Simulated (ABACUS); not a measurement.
# TaP (I4_1md) in ABACUS: reference runs

Aim: a first look at TaP with PBE, on the cell as given and on a disturbed one.

Program: ABACUS 3.10.1. These are calculated values, not measurements. Logs are shortened: lines on timing, memory, paths and dates and some standing lists are left out, and cuts for length are marked.

## (1) The structure

Symmetry: I4_1md, No. 109, tetragonal system. The conventional cell has a = 3.325 Å, b = 3.325 Å, c = 11.401 Å, α = 90.00°, β = 90.00°, γ = 90.00°. Ta (site symmetry 2mm) has 6 P at 2.53 to 2.54 Å as nearest neighbours. P (site symmetry 2mm) has 6 Ta at 2.53 to 2.54 Å as nearest neighbours.

The cell is a database's computed one.

## (2) Single point, PBE

The input, INPUT:

```
INPUT_PARAMETERS
suffix              TaP
calculation         scf
basis_type          pw
pseudo_dir          ./
symmetry            1
dft_functional      pbe
ecutwfc             58
pseudo_rcut         10
nspin               1
nbands              22
ks_solver           dav
smearing_method     fd
smearing_sigma      0.00367493
scf_thr             1e-08
scf_nmax            100
mixing_type         broyden
mixing_beta         0.7
cal_force           1
cal_stress          1
out_chg             1
out_pot             2
out_elf             1
```

The input, STRU:

```
ATOMIC_SPECIES
Ta 180.9479 Ta.upf
P 30.9738 P.upf

LATTICE_CONSTANT
1.8897261246

LATTICE_VECTORS
-1.6624996000 1.6624996000 5.7006965200
1.6624996000 -1.6624996000 5.7006965200
1.6624996000 1.6624996000 -5.7006965200

ATOMIC_POSITIONS
Direct

Ta
0.0
2
0.7495844200 0.7495844200 0.0000000000 1 1 1
0.4995844200 0.9995844200 0.5000000000 1 1 1

P
0.0
2
0.1664175700 0.1664175700 0.0000000000 1 1 1
0.9164175700 0.4164175700 0.5000000000 1 1 1
```

The input, KPT:

```
K_POINTS
0
Gamma
11 11 11 0 0 0
```

Potentials or basis: PseudoDojo NC SR 0.4.1 PBE standard, plane waves.

Command:

```bash
$ OMP_NUM_THREADS=1 mpirun -np 4 abacus > log
```

running log:

```text
ABACUS v3.10.1

               Atomic-orbital Based Ab-initio Computation at UStc

 ------------------------------------------------------------------------------------

 READING GENERAL INFORMATION
                           global_out_dir = OUT.TaP/
                           global_in_card = INPUT
                               pseudo_dir = ./
                              orbital_dir =
                                    DSIZE = 4
                                    GSIZE = 1

 READING UNITCELL INFORMATION
                                    ntype = 2
                  lattice constant (Bohr) = 1.88973
              lattice constant (Angstrom) = 1

 READING ATOM TYPE 1
                               atom label = Ta
                      L=0, number of zeta = 1
                      L=1, number of zeta = 1
                      L=2, number of zeta = 1
             number of atom for this type = 2

 READING ATOM TYPE 2
                               atom label = P
                      L=0, number of zeta = 1
                      L=1, number of zeta = 1
                      L=2, number of zeta = 1
             number of atom for this type = 2

                        TOTAL ATOM NUMBER = 4
DIRECT COORDINATES
    atom                   x                   y                   z     mag                  vx                  vy                  vz
taud_Ta1            0.7495844200        0.7495844200        0.0000000000  0.0000        0.0000000000        0.0000000000        0.0000000000
taud_Ta2            0.4995844200        0.9995844200        0.5000000000  0.0000        0.0000000000        0.0000000000        0.0000000000
taud_P1            0.1664175700        0.1664175700        0.0000000000  0.0000        0.0000000000        0.0000000000        0.0000000000
taud_P2            0.9164175700        0.4164175700        0.5000000000  0.0000        0.0000000000        0.0000000000        0.0000000000

                          Volume (Bohr^3) = 425.312
                             Volume (A^3) = 63.0247

 Lattice vectors: (Cartesian coordinate: in unit of a_0)
              -1.6625             +1.6625             +5.7007
              +1.6625             -1.6625             +5.7007
              +1.6625             +1.6625             -5.7007
 Reciprocal vectors: (Cartesian coordinate: in unit of 2 pi/a_0)
                   +0           +0.300752          +0.0877086
            +0.300752                  +0          +0.0877086
            +0.300752           +0.300752                  +0
 The esolver type has been set to : ksdft_pw

                PAO radial cut off (Bohr) = 10

 Read in pseudopotential file is Ta.upf
                     pseudopotential type = NC
          exchange-correlation functional = PBE
                 nonlocal core correction = 1
                        valence electrons = 13
[... 216 lines left out ...]
      TOTAL NUMBER OF NONLOCAL PROJECTORS = 100

 Init Non-Local PseudoPotential table :
 Init Non-Local-Pseudopotential done.

                                     npwx = 800

 Make real space PAO into reciprocal space.
       max mesh points in Pseudopotential = 1001
     dq(describe PAO in reciprocal space) = 0.01
                                    max q = 918

 number of pseudo atomic orbitals for Ta is 4
WARNING: norm of atomic wavefunction # 3 of atomic type Ta is 0.999937, renormalized
WARNING: norm of atomic wavefunction # 4 of atomic type Ta is 0.999865, renormalized

 number of pseudo atomic orbitals for P is 2
WARNING: norm of atomic wavefunction # 2 of atomic type P is 0.999977, renormalized

 -------------------------------------------
 SELF-CONSISTENT
 -------------------------------------------
                                 init_chg = atomic

 PW ALGORITHM --------------- ION=   1  ELEC=   1--------------------------------
 Notice: Threshold on eigenvalues was too large.
 hsover_error=0.36 > DRHO=0.129734
 Origin diag ethr = 0.01
 New diag ethr = 0.000360371

 Density error is 0.131437180499
                          Error Threshold = 0.000360371440214
----------------------------------------------------------
     Energy           Rydberg                 eV
----------------------------------------------------------
 E_KohnSham     -288.3535998634      -3923.2519969542
 E_Harris       -291.1551947568      -3961.3696509922
 E_Fermi        1.1912842262         16.2082534141
----------------------------------------------------------
[... 63 lines left out ...]
 Density error is 5.81687429321e-10
                          Error Threshold = 9.68122649753e-11
----------------------------------------------------------
     Energy           Rydberg                 eV
----------------------------------------------------------
 E_KohnSham     -288.3949421428      -3923.8144875223
 E_KS(sigma->0) -288.3947950433      -3923.8124861311
 E_Harris       -288.3950297693      -3923.8156797423
 E_band         -15.8025773179       -215.0050946096
 E_one_elec     -41.8187917340       -568.9738510582
 E_Hartree      38.0832646182        518.1493972489
 E_xc           -67.7519828814       -921.8130179861
 E_Ewald        -216.9071379465      -2951.1730129444
 E_entropy(-TS) -0.0002941990        -0.0040027825
 E_descf        0.0000000000         0.0000000000
 E_exx          0.0000000000         0.0000000000
 E_Fermi        1.1688106365         15.9024845399
----------------------------------------------------------

 charge density convergence is achieved
 final etot is -3923.8144875 eV
 EFERMI = 15.90248454 eV
The vacuum level is 8.3527143073 eV

 STATE ENERGY(eV) AND OCCUPATIONS    NSPIN == 1
 1/126 kpoint (Cartesian) = 0.0000 0.0000 0.0000 (787 pws)
       1       -52.1721     0.00150263
       2       -52.1564     0.00150263
       3       -18.8304     0.00150263
       4       -18.6790     0.00150263
       5       -18.6790     0.00150263
       6       -18.5413     0.00150263
[... 134 lines left out ...]
      21        18.4899    4.03976e-25
      22        18.7848    1.10818e-27

[... levels at 120 further k points ...]

------------------------------------------------------------------------------------------
 TOTAL-FORCE (eV/Angstrom)
------------------------------------------------------------------------------------------
                       Ta1         0.0000000000         0.0000000000        -0.0118248784
                       Ta2         0.0000000000         0.0000000000        -0.0118248784
                        P1         0.0000000000         0.0000000000         0.0118248784
                        P2         0.0000000000         0.0000000000         0.0118248784
------------------------------------------------------------------------------------------

----------------------------------------------------------------
 TOTAL-STRESS (KBAR)
----------------------------------------------------------------
        19.3015452634         0.0000000000         0.0000000000
         0.0000000000        19.3015452634        -0.0000000000
         0.0000000000         0.0000000000        12.1986741988
----------------------------------------------------------------
 TOTAL-PRESSURE: 16.933922 KBAR

 --------------------------------------------
 !FINAL_ETOT_IS -3923.8144875223078998 eV
 --------------------------------------------
```

stdout:

```text
ABACUS
v3.10.1

               Atomic-orbital Based Ab-initio Computation at UStc

[... 34 lines left out ...]
----------------------------------------------------------------
 TOTAL-STRESS (KBAR)
----------------------------------------------------------------
        19.3015452634         0.0000000000         0.0000000000
         0.0000000000        19.3015452634        -0.0000000000
         0.0000000000         0.0000000000        12.1986741988
----------------------------------------------------------------
 TOTAL-PRESSURE: 16.933922 KBAR
```

It took 87 s on 4 MPI ranks of AMD EPYC 9R14 (Zen 4), shared host; peak memory 0.44 GiB.

Results:

```
Free energy            : -3923.8145 eV
Pressure               : 1.7 GPa
Largest force          : 0.012 eV/Å
Band gap on the k mesh : none (metal or under the smearing width)
```

Forces on the atoms (eV/Å):
```
Ta   0.000  0.000 -0.012
Ta   0.000  0.000 -0.012
P    0.000  0.000  0.012
P    0.000  0.000  0.012
```

Stress tensor (GPa, compression positive):
```
1.93 0.00 0.00
0.00 1.93 0.00
0.00 0.00 1.22
```

Levels at points of the mesh, in eV from the Fermi level:
```csv
k point,band 15,band 16,band 17,band 18,band 19,band 20,band 21,band 22
"(0.00, 0.00, 0.00)",-2.47,-1.96,-1.62,-1.62,1.07,2.02,2.59,3.17
```

Caveat: there are fewer bands than atomic start orbitals, so a level may be missed at k points of high symmetry. Spin-orbit coupling is left out, which matters for the levels of Ta.

## (3) Single point, PBE (atoms moved at random, drawn with an rms of 0.05 Å)

INPUT is that of step 2.

The input, STRU:

```
ATOMIC_SPECIES
Ta 180.9479 Ta.upf
P 30.9738 P.upf

LATTICE_CONSTANT
1.8897261246

LATTICE_VECTORS
-1.6624996000 1.6624996000 5.7006965200
1.6624996000 -1.6624996000 5.7006965200
1.6624996000 1.6624996000 -5.7006965200

ATOMIC_POSITIONS
Direct

Ta
0.0
2
0.7402980000 0.7619450000 0.0013330000 1 1 1
0.4991770000 1.0035280000 0.4993320000 1 1 1

P
0.0
2
0.1601100000 0.1675280000 -0.0022820000 1 1 1
0.9033160000 0.4075940000 0.4811620000 1 1 1
```

KPT is that of step 2.

Potentials or basis: PseudoDojo NC SR 0.4.1 PBE standard, plane waves.

Command:

```bash
$ OMP_NUM_THREADS=1 mpirun -np 4 abacus > log
```

running log:

```text
ABACUS v3.10.1

               Atomic-orbital Based Ab-initio Computation at UStc

 ------------------------------------------------------------------------------------

 READING GENERAL INFORMATION
                           global_out_dir = OUT.TaP/
                           global_in_card = INPUT
                               pseudo_dir = ./
                              orbital_dir =
                                    DSIZE = 4
                                    GSIZE = 1

 READING UNITCELL INFORMATION
                                    ntype = 2
                  lattice constant (Bohr) = 1.88973
              lattice constant (Angstrom) = 1

 READING ATOM TYPE 1
                               atom label = Ta
                      L=0, number of zeta = 1
                      L=1, number of zeta = 1
                      L=2, number of zeta = 1
             number of atom for this type = 2

 READING ATOM TYPE 2
                               atom label = P
                      L=0, number of zeta = 1
                      L=1, number of zeta = 1
                      L=2, number of zeta = 1
             number of atom for this type = 2

                        TOTAL ATOM NUMBER = 4
[... 346 lines left out ...]
 E_KohnSham     -288.3917595902      -3923.7711866726
 E_KS(sigma->0) -288.3916141187      -3923.7692074312
 E_Harris       -288.3918776737      -3923.7727932816
 E_band         -15.8055098189       -215.0449933318
 E_one_elec     -41.9007227069       -570.0885791321
 E_Hartree      38.1253043177        518.7213767046
 E_xc           -67.7559808797       -921.8674135428
 E_Ewald        -216.8600693782      -2950.5326122193
 E_entropy(-TS) -0.0002909430        -0.0039584829
 E_descf        0.0000000000         0.0000000000
 E_exx          0.0000000000         0.0000000000
 E_Fermi        1.1695644984         15.9127413572
----------------------------------------------------------

 charge density convergence is achieved
 final etot is -3923.7711867 eV
 EFERMI = 15.912741357 eV
The vacuum level is 8.6069184995 eV

 STATE ENERGY(eV) AND OCCUPATIONS    NSPIN == 1
 1/666 kpoint (Cartesian) = 0.0000 0.0000 0.0000 (787 pws)
       1       -52.1713     0.00150263
       2       -52.1542     0.00150263
       3       -18.8363     0.00150263
       4       -18.6870     0.00150263
       5       -18.6772     0.00150263
       6       -18.5400     0.00150263
[... 134 lines left out ...]
      21        18.4439    3.10944e-25
      22        18.8112    2.00332e-28

[... levels at 660 further k points ...]

------------------------------------------------------------------------------------------
 TOTAL-FORCE (eV/Angstrom)
------------------------------------------------------------------------------------------
                       Ta1        -0.6786679711         0.2081320606        -0.3309568908
                       Ta2        -0.1474636448        -0.3680239319        -0.6222564870
                        P1         0.2239398327        -0.1145041170         0.4645231037
                        P2         0.6021917832         0.2743959884         0.4886902742
------------------------------------------------------------------------------------------

----------------------------------------------------------------
 TOTAL-STRESS (KBAR)
----------------------------------------------------------------
        15.3362547705         0.5246709602         4.0702101591
         0.5246709602        18.4273305884         1.9296815955
         4.0702101591         1.9296815955        27.9684452962
----------------------------------------------------------------
 TOTAL-PRESSURE: 20.577344 KBAR

 --------------------------------------------
 !FINAL_ETOT_IS -3923.7711866726372136 eV
 --------------------------------------------
```

stdout:

```text
ABACUS v3.10.1
Local thread limit: 96

               Atomic-orbital Based Ab-initio Computation at UStc

%%%%%%%%%%%%%%%%%%%%%%%%%%%%%%%%%%%%%%%%%%%%%%%%%%%%%%%%%%%%%%%%%%%%%%%%%%%%%%%%%%%%%%%%%%%%%%%%%%%%%%%%%
[... 35 lines left out ...]
 TOTAL-STRESS (KBAR)
----------------------------------------------------------------
        15.3362547705         0.5246709602         4.0702101591
         0.5246709602        18.4273305884         1.9296815955
         4.0702101591         1.9296815955        27.9684452962
----------------------------------------------------------------
 TOTAL-PRESSURE: 20.577344 KBAR
```

It took 8.5 min on 4 MPI ranks of AMD EPYC 9R14 (Zen 4), shared host; peak memory 1.1 GiB.

Results:

```yaml
Free_energy: -3923.7712 eV
Pressure: 2.1 GPa
Largest_force: 0.823 eV/Å
Band_gap_on_the_k_mesh: none (metal or under the smearing width)
```

Forces on the atoms (eV/Å):
```
Ta  -0.679  0.208 -0.331
Ta  -0.147 -0.368 -0.622
P    0.224 -0.115  0.465
P    0.602  0.274  0.489
```

Stress tensor (GPa, compression positive):
```
1.53 0.05 0.41
0.05 1.84 0.19
0.41 0.19 2.80
```

Levels at points of the mesh, in eV from the Fermi level:
```tsv
k point	band 16	band 17	band 18	band 19	band 20	band 21
(0.00, 0.00, 0.00)	-1.99	-1.63	-1.60	1.12	2.08	2.48
```

Caveat: there are fewer bands than atomic start orbitals, so a level may be missed at k points of high symmetry. The run has no spin-orbit coupling, so splittings on Ta are missing.
